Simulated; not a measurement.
Does relaxation matter for the field gradients of ZrO2?

Start: a COD entry.

Space group P2_1/c (No. 14); a = 5.2130, b = 4.9670, c = 5.3180 Å, β = 100.16°.

```
site  Wyckoff  site symmetry       x       y       z
  Zr       4e              1  0.2758  0.0411  0.2082
  O5       4e              1  0.0703  0.3359  0.3406
  O9       4e              1  0.4423  0.7549  0.4789
```

One atom of each set is listed.

The numbers come from a DFT calculation (PBE, plane waves and PAW (field gradients read without the response of the frozen cores, which leaves them typically 4 to 6 % off), scalar-relativistic, 420 eV cutoff, Γ-centred 5×5×5 k-points, Fermi–Dirac smearing 0.02 eV).

The largest force at the start is 0.27 eV/Å. Relaxing the ions at fixed cell moves them by 0.380 Å at most (atom 7, O) and 0.225 Å rms. End positions:

Zr (0.2721, 0.0402, 0.2113)
O5 (0.0435, 0.2845, 0.3821)
O9 (0.4574, 0.7505, 0.4764)

| site | moved (Å) | first shell before | first shell after | V_zz before (10²¹ V/m²) | η before |
| --- | --- | --- | --- | --- | --- |
| Zr | 0.028 | 7 O at 2.01–2.26 Å | 7 O at 2.02–2.24 Å | -4.82 | 0.65 |
| O5 | 0.380 | 3 Zr at 2.01–2.15 Å | 3 Zr at 2.02–2.12 Å | -1.09 | 0.50 |
| O9 | 0.085 | 4 Zr at 2.10–2.26 Å | 4 Zr at 2.12–2.24 Å | 1.63 | 0.93 |

**Question.** What are V_zz and η after the relaxation?

**Answer.** 

```tsv
site	V_zz after	η after	change of V_zz
Zr	-4.20	0.42	+0.62
O5	-1.22	0.86	–
O9	-1.56	0.75	–
```

The largest change of V_zz along a kept axis is on Zr, from -4.82 to -4.20. In per cent, |V_zz| changes by -13 on Zr (all sites that start above 0.5, bar those whose gradient vanishes or changes sign or whose main axis turns by over 40°). Where |V_zz| stays above 0.1 and the axes keep their order, η moves most on Zr, from 0.65 to 0.42. On O9, O5 the largest principal value lies along another axis in the second run, so the two V_zz can't be compared directly.

Without spin–orbit coupling (the program notes it for Zr) the gradients can shift by some per cent, and by up to a factor of two, as the program warns.
Before: At this cell the PBE pressure is 15 GPa (principal stresses up to 24 GPa in size), so with PBE the cell would grow if it were relaxed. The entry's cell may itself be off.
After: At this cell the PBE pressure is 13 GPa (principal stresses up to 19 GPa in size), so with PBE the cell would grow if it were relaxed. The entry's cell may itself be off.

Run times: of two timed runs behind this (inputs of 12 atoms), the shorter needed 23 s of wall time and the longer 1.7 min, on one thread of Intel Xeon Platinum 8259CL (Skylake/Cascade Lake). Launch command: `dft run input.yaml --threads 1 --pin off --max-ram 3072MiB --backend cpu --events-out ev --progress --plain --runs-dir out`. The hosts were shared with other jobs. The program was a development build.
